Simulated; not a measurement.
## Does relaxation matter for the field gradients of PbF₂?

Start: an entry of the Crystallography Open Database (COD).

Space group Pnma (No. 62); a = 6.4400, b = 3.8990, c = 7.6510 Å.

```csv
site,Wyckoff,site symmetry,x,y,z
Pb,4c,.m.,0.2527,0.2500,0.1042
F5,4c,.m.,0.8623,0.2500,0.0631
F9,4c,.m.,0.4662,0.2500,0.8457
```

One atom of each set is listed.

Computed with an electronic-structure code: DFT, PBE, plane waves and PAW (field gradients read without the response of the frozen cores, which leaves them typically 4 to 6 % off), scalar-relativistic, 420 eV cutoff, Γ-centred 3×5×3 k-points, Fermi–Dirac smearing 0.02 eV.

The largest force at the start is 0.15 eV/Å. Relaxing the ions at fixed cell moves them by 0.058 Å at most (atom 9, F) and 0.042 Å rms. End positions:

Pb (0.2557, 0.2500, 0.1050)
F5 (0.8592, 0.2500, 0.0675)
F9 (0.4750, 0.2500, 0.8440)

```json
{"site": "Pb", "moved (Å)": "0.020", "first shell before": "9 F at 2.41–3.03 Å", "first shell after": "9 F at 2.45–3.06 Å", "V_zz before (10²¹ V/m²)": "-4.91", "η before": "0.11"}
{"site": "F5", "moved (Å)": "0.039", "first shell before": "4 Pb at 2.45–2.64 Å", "first shell after": "4 Pb at 2.47–2.59 Å", "V_zz before (10²¹ V/m²)": "-2.26", "η before": "0.33"}
{"site": "F9", "moved (Å)": "0.058", "first shell before": "5 Pb at 2.41–3.03 Å", "first shell after": "5 Pb at 2.45–3.06 Å", "V_zz before (10²¹ V/m²)": "1.48", "η before": "0.34"}
```

Problem. What are V_zz and η after the relaxation?

Solution. 

| site | V_zz after | η after | change of V_zz |
| --- | --- | --- | --- |
| Pb | -3.48 | 0.47 | +1.43 |
| F5 | -1.90 | 0.49 | +0.36 |
| F9 | 1.08 | 0.93 | -0.40 |

The largest change of V_zz is on Pb, from -4.91 to -3.48. In per cent, |V_zz| changes by -29 on Pb, -27 to -16 on F (all sites that start above 0.5). Where |V_zz| stays above 0.1, η moves most on F9, from 0.34 to 0.93.

Spin–orbit coupling is left out, which by the program's warning shifts gradients at and beside heavy atoms such as Pb by some per cent, and by up to a factor of two.

Timing: of two timed runs behind this (inputs of 12 atoms), the shorter took 13 s of wall time and the longer 46 s, on one thread of Intel Xeon Platinum 8259CL (Skylake/Cascade Lake). Launch command: `dft run input.yaml --threads 1 --pin off --max-ram 3072MiB --backend cpu --events-out ev --progress --plain --runs-dir out`. The hosts were shared with other jobs. The program was a development build.
